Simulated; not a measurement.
**Relaxing TiZn3**

Theory: DFT PBE, scalar-relativistic, plane waves, PAW.

The start is a database structure of TiZn3, space group Pm-3m (No. 221).

The final relaxation ran on this input, with the default PAW datasets:

```yaml
crystal:
  lattice:
    - [3.9322, 0.0, 0.0]
    - [0.0, 3.9322, 0.0]
    - [0.0, 0.0, 3.9322]
  atoms:
    - { symbol: Ti, position: [0.0, 0.0, 0.0] }
    - { symbol: Zn, position: [0.0, 0.5, 0.5] }
    - { symbol: Zn, position: [0.5, 0.0, 0.5] }
    - { symbol: Zn, position: [0.5, 0.5, 0.0] }
basis:
  ecutwfc: 420
kpoints:
  mp_grid: { grid: [12, 12, 12] }
hamiltonian:
  xc: pbe
scf:
  occupations: { method: gaussian, width: 0.1 }
output:
  forces: true
  stress: true
  eigenvalues: true
relax:
  adjacent_minimum: "off"
  f_tol: 0.01
  max_steps: 80
  cell: { stress_tol: 0.05 }
```

Launched as:

```bash
dft run input.yaml --threads 1 --pin off --max-ram 2560MiB --backend cpu --events-out ev --progress --plain --runs-dir out
```

Time: 19 s on 1 thread of Intel(R) Xeon(R) 6975P-C (Granite Rapids), with other jobs on the host, peak memory 0.47 GiB.

The program printed at the end:

```
SCF converged after 6 iterations
Free energy (F): -12457.549941 eV
Harris-Foulkes:  -12457.549941 eV  (|F-HF|=1.82e-12)
Internal energy: -12457.532076 eV  (E = F + TS)
E sigma→0 (E₀):  -12457.541009 eV
Entropy (-TS):   -0.017865 eV (-4.466 meV/atom)
Fermi energy:    11.827777 eV
--- Per-component energies (eV) ---
  E_band       = 21.005171
  E_kinetic    = 666.222210
  E_local      = -5300.683527  (includes V_loc(G=0)·N_el)
  E_nonlocal   = 1835.718300
  E_hartree    = 2219.920353
  E_xc         = -512.474891
  E_vxc        = -282.213140  (∫ρ·V_xc dr)
  E_paw        = -6517.308330  (= ΣΔE_a)
  E_vpaw       = -1337.878442  (= ΣTr[D̂ρ^β])
  E_aug_tail   = -0.000955  (compensation charges beyond the density's cutoff)
  E_ewald      = -4848.925237
  E_smearing   = -0.017865  (= −TS)
  E_closure    =  0.000000  (closes the sum)
  Σ components = -12457.549941   (vs F -12457.549941, Δ=0.00e0)
--- Forces (eV/Å), atoms counted from 1 ---
  atom   1  Ti     0.00000000     0.00000000     0.00000000
  atom   2  Zn     0.00000000     0.00000000     0.00000000
  atom   3  Zn     0.00000000     0.00000000     0.00000000
  atom   4  Zn     0.00000000     0.00000000     0.00000000
  max |Σ_I F_I| component: 9.69e-29 eV/Å
--- Stress (GPa, compression-positive) ---
       -0.002781       0.000000       0.000000
        0.000000      -0.002781       0.000000
        0.000000       0.000000      -0.002781
  P = ⅓ Tr σ = -0.0028 GPa (-0.028 kbar)
--- Relaxed structure (3 steps of the walk, 3 accepted, 1 SCFs on fresh bases) ---
  F+E_penalty+E_count = -12457.54994120 eV   max|allowed force component| = 3.467e-29 eV/Å   (the final SCF, on the basis selected at the relaxed cell)
  cell:  # Å, volume = 60.2942 Å³
    - [3.921255, 0.000000, 0.000000]
    - [0.000000, 3.921255, 0.0]
    - [0.000000, 0.000000, 3.921255]
  atoms:
    - { symbol: Ti, position: [0.000000, 0.000000, 0.000000] }
    - { symbol: Zn, position: [0.000000, 0.500000, 0.500000] }
    - { symbol: Zn, position: [0.500000, 0.000000, 0.500000] }
    - { symbol: Zn, position: [0.500000, 0.500000, 0.000000] }
```

Total energies depend on the potentials used, so only differences within one code and one set of settings carry meaning.

The result has space group Pm-3m (No. 221). Around Ti lie 12 Zn at 2.77 Å; Zn is coordinated by 4 Ti at 2.77 Å and 8 Zn at 2.77 Å.

Against the elements it lies at -0.20 eV/atom. Energies over the elements count from the elements' standard structures at the same level, with no empirical corrections.

The k mesh leaves about 4 meV/atom of noise in metals.

A structure relaxed within its symmetry needn't be a true minimum.